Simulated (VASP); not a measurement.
**VH under changes of volume**

One of the cells (7.724 Å³/atom); the others are scaled copies at fixed shape and fractional positions:

```xyz
2
Lattice="0.0000 1.9768 1.9768 1.9768 0.0000 1.9768 1.9768 1.9768 0.0000" Properties=species:S:1:pos:R:3 pbc="T T T"
V     0.0000    0.0000    0.0000
H     1.9768    1.9768    1.9768
```

The cell comes from a database or a generator and needn't be the stable form of this composition.

* Program: VASP 6.6.1
* Functional: PBE
* Potentials or basis: VASP PAW PBE potentials, release 64 (V_sv, H)
* Cutoff: 520 eV
* k mesh: 12 × 12 × 12
* Occupations: fermi-dirac, width 0.05 eV
* Spin: collinear spin, ferromagnetic start
* Starting moments: [2.0, 0.0] μB

```csv
volume (Å³/atom),energy over the lowest point (meV/atom),pressure (GPa)
7.119,29.04,17.3
7.270,15.03,12.0
7.421,?,?
7.724,0.00,-1.1
7.876,2.66,-4.7
8.027,8.57,-8.0
```

Problem. What does the run at 7.421 Å³/atom give?

Solution. Energy over the lowest point 5.79 meV/atom; pressure 7.2 GPa.

Worked out: A Birch-Murnaghan fit of order 3 (a polynomial in V^(-2/3)) to the other rows has its minimum at 7.69 Å³/atom with B0 = V·E''(V) = 197 GPa and B' = 4.0. It gives 5.81 meV/atom at 7.421 Å³/atom, against the run's 5.79, and -dE/dV = 7.4 GPa, against 7.2.

Energies are extrapolated to zero smearing.

Timing: 6 timed runs behind this (PBE equation of state; inputs of 2 atoms) took 15 to 18 s of wall time each (median 16 s), on one MPI rank of Intel Xeon 6975P-C (Granite Rapids). Launch command: `mpirun -np 1 vasp_std > vasp.out`. The hosts were shared, so the times are rough.
